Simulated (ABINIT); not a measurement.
Runs of ABINIT 10.8.3 (patched build) on PtS. The structure is tetragonal, space group P4_2/mmc (No. 131). Conventional cell: a = 3.494 Å, b = 3.494 Å, c = 6.116 Å, α = 90.00°, β = 90.00°, γ = 90.00°. Pt (site symmetry mmm) is surrounded by 4 S at 2.32 Å. Around S (site symmetry -4m2) lie 4 Pt at 2.32 Å. The cell comes from a database or a generator and needn't be the stable form of this composition.

```tsv
level	gap on the mesh (eV)	pressure (GPa)
BLYP	0.35	11.0
PBEsol	0.29	-1.7
LDA	0.25	(a)
AM05	0.29	-1.7
```

Alike in all rows: task band structure; potentials or basis JTH PAW PBE v2.0; no spin polarisation; cell as given; k mesh 8 × 8 × 5; cutoff (eV) 653; smearing fermi-dirac 0.05 eV.

Problem. Fill in the values left out.

Solution. (a) -4.7.

Caveats: the PAW data sets were made with another functional, which shifts forces and pressure a little; spin-orbit coupling is left out, which moves the levels of the heavy elements; the atomic spheres overlap.

A k mesh can miss the band edges, and the runs leave out spin-orbit coupling on Pt.

Wall-clock times with 4 atoms in the input: LDA band structure, 5.7 min; BLYP band structure, 5.7 min; PBEsol band structure, 5.8 min; AM05 band structure, 6.1 min. They ran on one thread of Arm Neoverse V1. Launch command: `abinit run.abi > log 2>&1`. Each time covers all that its run computed. The hosts were shared, so the times are rough.
